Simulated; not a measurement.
Input and command of a calculation (plane waves; scalar-relativistic PAW potentials unless the input names others):

```yaml
crystal:
  lattice:
    - [2.9451359942, 0.0, 0.0]
    - [-1.4725679972, 2.5505625886, 0.0]
    - [0.0, 0.0, 5.62645584]
  atoms:
    - { symbol: Xx, position: [0.6666666667, 0.3333333333, 0.3049] }
    - { symbol: Ag, position: [0.3333333333, 0.6666666667, 0.6951] }
    - { symbol: F, position: [0.0, 0.0, 0.0] }
basis:
  ecutwfc: 420
kpoints:
  mp_grid: { grid: [18, 18, 8] }
hamiltonian:
  xc: lda
scf:
  occupations: { method: gaussian, width: 0.1 }
  max_iter: 100
output:
  forces: true
  eigenvalues: true
  stress: true
```

```bash
dft run input.yaml --threads 1 --pin off --max-ram 1331MiB --backend cpu --events-out ev --progress --plain --runs-dir out
```

Q: What will the program do with this input?

A: The program refuses it, because of an unknown element (crystal.atoms[0].symbol: "Ag" → "Xx"). With the sound run's settings it is accepted.

Abridged log:
```
Error: YAML parse error: error: line 7 column 17: `Xx` is not an element symbol (H … Og, case-exact)
 --> <input>:7:17
  |
5 |     - [0.0, 0.0, 5.62645584]
6 |   atoms:
7 |     - { symbol: Xx, position: [0.6666666667, 0.3333333333, 0.3049] }
  |                 ^ `Xx` is not an element symbol (H … Og, case-exact)
8 |     - { symbol: Ag, position: [0.3333333333, 0.6666666667, 0.6951] }
9 |     - { symbol: F, position: [0.0, 0.0, 0.0] }
  |
```